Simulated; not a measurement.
# PtS2: the effect of functional

Crystal: PtS2.

```
Pt S
1.0
     3.49531    0.00000    0.00000
    -1.74766    3.02703    0.00000
     0.00000    0.00000    4.97070
Pt S
1 2
Direct
  0.00000 0.00000 0.00000
  0.66667 0.33333 0.77300
  0.33333 0.66667 0.22700
```

The cell isn't the ideal one: volume scaled by 0.96.

Alike in all runs:

* Program: an electronic-structure code
* Task: single point
* Potentials or basis: all-electron LAPW, scalar-relativistic
* Cutoff: 284 eV (chosen from the basis error)
* Basis error allowed: 0.002 eV/atom
* k mesh: 9 × 9 × 5
* Occupations: fermi-dirac, width 0.05 eV
* Spin: no spin polarisation

Question: One run gave: gap on the mesh 1.00 eV; pressure 14.0 GPa; largest force 1.62 eV/Å. Which functional did it use?
A. LDA
B. r2SCAN
C. PBEsol

Answer: C.

```csv
functional,gap on the mesh (eV),pressure (GPa),largest force (eV/Å)
LDA,0.95,11.0,1.47
PBEsol,1.00,14.0,1.62
r2SCAN,1.25,17.3,1.90
```

Caveats: spin-orbit coupling is left out, which moves the levels of the heavy elements; an odd mesh through Γ misses points on the zone boundary, where band edges often lie; forces of over 1 eV/Å show positions far from the minimum, so gaps and moduli don't describe the material at rest.

Wall-clock times with 3 atoms in the input: LDA single point, 14 s; PBEsol single point, 14 s; r2SCAN single point, 18 s. They ran on 2 threads of Arm Neoverse V2. The times give a sense of scale, and aren't a controlled comparison. The hosts were shared, and the program was a development build.
